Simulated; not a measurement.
The elements of this relaxed trial crystal are hidden behind letters.

```
lattice vectors (Å)
   4.3844    0.0000    0.0000
   0.0000    4.3844    0.0000
   0.0000    0.0000    4.3844
fractional positions
X 0.5000 0.0000 0.0000
X 0.0000 0.5000 0.0000
X 0.0000 0.0000 0.5000
Z 0.5000 0.5000 0.5000
Z 0.0000 0.0000 0.0000
```

All numbers below come from DFT PBE, scalar-relativistic, plane waves, PAW. Settings of the last relaxation (5-atom cell): 420 eV, 8×8×8 k points, Gaussian smearing of 0.10 eV, no spin polarisation.

- Space group: Pm-3m (No. 221)
- Conventional cell: a = 4.384 Å
- Volume per atom: 16.86 Å³
- Density: 3.91 g/cm³
- Energy over the elements: +0.16 eV/atom
- Gap on the 8×8×8 mesh of the 5-atom cell: 0 eV (a metal)

Energies are uncorrected and count from the elements' standard states at the same level.

Task: X is a p-block element of period 3 and Z is a d-block element of period 4. Which elements are they?

Result: X = Al, Z = Ni, so the formula is Al3Ni2. Density times volume gives a mean mass of 3.91 × 16.86/1.6605 = 39.7 u per atom, and this set has 39.7 u. Al is surrounded by 2 Ni at 2.19 Å, 4 Ni at 3.10 Å and 8 Al at 3.10 Å; around Ni on its first site lie 12 Al at 3.10 Å; Ni on its second site has 6 Al at 2.19 Å. Other sets within the hints have nearly the same mass, so mass alone doesn't settle it; this one was computed.

Trial moments died out on the coarse mesh, so the last step has no spin; another magnetic start might hold. Symmetry constrained the relaxation, so the result can be a saddle point. Another cell of Al3Ni2 relaxed alike, in P-3m1 (a Materials Project cell), lies 0.77 eV/atom lower, so this cell isn't the stable form at this level.

Wall time of the runs with 5 atoms in the input, where recorded: PBE single point, 5.7 s; PBE cell relaxation (3 runs), 20 to 60 s each. They ran on one thread of Arm Neoverse V1. Launch command: `dft run input.yaml --threads 1 --pin off --max-ram 2560MiB --backend cpu --events-out ev --progress --plain --runs-dir out`. This isn't a like-for-like benchmark. The hosts were shared, so the times are rough. The program was a development build.
